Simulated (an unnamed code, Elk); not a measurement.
Density of states of TiAu

```xyz
2
Lattice="3.2540 0.0000 0.0000 0.0000 3.2540 0.0000 0.0000 0.0000 3.2540" Properties=species:S:1:pos:R:3 pbc="T T T"
Ti    1.6270    1.6270    1.6270
Au    0.0000    0.0000    0.0000
```

Conventional cell: a = 3.254 Å, b = 3.254 Å, c = 3.254 Å, α = 90.00°, β = 90.00°, γ = 90.00°. Ti (atom 1) is surrounded by 8 Au at 2.82 Å. Around Au (atom 2) lie 8 Ti at 2.82 Å.

The cell is COD entry 1510312, as deposited and not checked against the literature; nothing was relaxed.

Spin polarisation is left out, and whether a magnetic state lies lower isn't shown here.

No spin–orbit coupling, which matters for the heavy atoms here.

Theory: Elk 11.2.3 with local patches, DFT, PBE, all-electron APW+lo, Dirac cores, scalar-relativistic bands.

The runs use a Γ-centred 9×9×9 k mesh, Fermi–Dirac smearing of 0.0816 eV, R·Kmax = 8 on the mean sphere radius, lmax = 10, no spin polarisation; the unnamed code's LAPW agrees with Elk's plain run of this crystal in finding no gap (where the two part, Elk's levels and gaps are left out).

Q: Which of the resolved shells contributes most within 0.3 eV of the Fermi level?

A: Ti d, with 60 % of all states there; Au d follows with 10 %.

Q: Where is the centre of the filled Au d states between -15 eV and the top of the filled states?

A: -4.77 eV from the Fermi level.

Q: Tabulate the density of states.

A: States per eV and cell, averaged over 0.4 eV, from -5.9 to 3.9 eV, with energies (bin centres) from the Fermi level; empty bins are left out. The partial columns, the largest 4 alone, are parts inside the muffin-tin spheres by angular momentum, or the part between the spheres (interstitial), summed over atoms of an element.
```
E (eV)  total  Au d  Ti d  interstitial  Au p
  -5.8   3.84  2.74  0.13          0.72  0.04
  -5.4   4.83  3.66  0.18          0.76  0.05
  -5.0   5.38  4.32  0.21          0.67  0.05
  -4.7   4.61  3.89  0.15          0.44  0.03
  -4.3   3.33  2.65  0.10          0.38  0.06
  -3.9   1.42  0.96  0.05          0.23  0.06
  -3.5   1.05  0.62  0.05          0.20  0.05
  -3.1   0.83  0.35  0.07          0.20  0.05
  -2.7   0.77  0.29  0.10          0.18  0.05
  -2.3   0.41  0.12  0.08          0.10  0.03
  -2.0   0.29  0.10  0.04          0.08  0.03
  -1.6   0.79  0.17  0.21          0.24  0.10
  -1.2   1.38  0.21  0.43          0.44  0.20
  -0.8   1.55  0.21  0.57          0.47  0.20
  -0.4   2.19  0.26  1.08          0.57  0.18
   0.0   3.18  0.34  1.84          0.74  0.17
   0.4   3.26  0.25  2.14          0.65  0.14
   0.7   2.92  0.15  2.13          0.49  0.09
   1.1   2.20  0.13  1.67          0.31  0.06
   1.5   3.44  0.24  2.77          0.36  0.04
   1.9   3.11  0.23  2.52          0.30  0.03
   2.3   0.87  0.07  0.64          0.11  0.02
   2.7   1.16  0.05  0.80          0.18  0.06
   3.1   1.22  0.06  0.75          0.21  0.08
   3.4   1.00  0.06  0.53          0.19  0.08
   3.8   0.69  0.04  0.33          0.16  0.08
```

Wall-clock times with 2 atoms in the input: unnamed code, 30 s on one thread of AMD EPYC 7R13 (Zen 3). The times give a sense of scale. The hosts were shared, so the times are rough. The unnamed code was a development build.
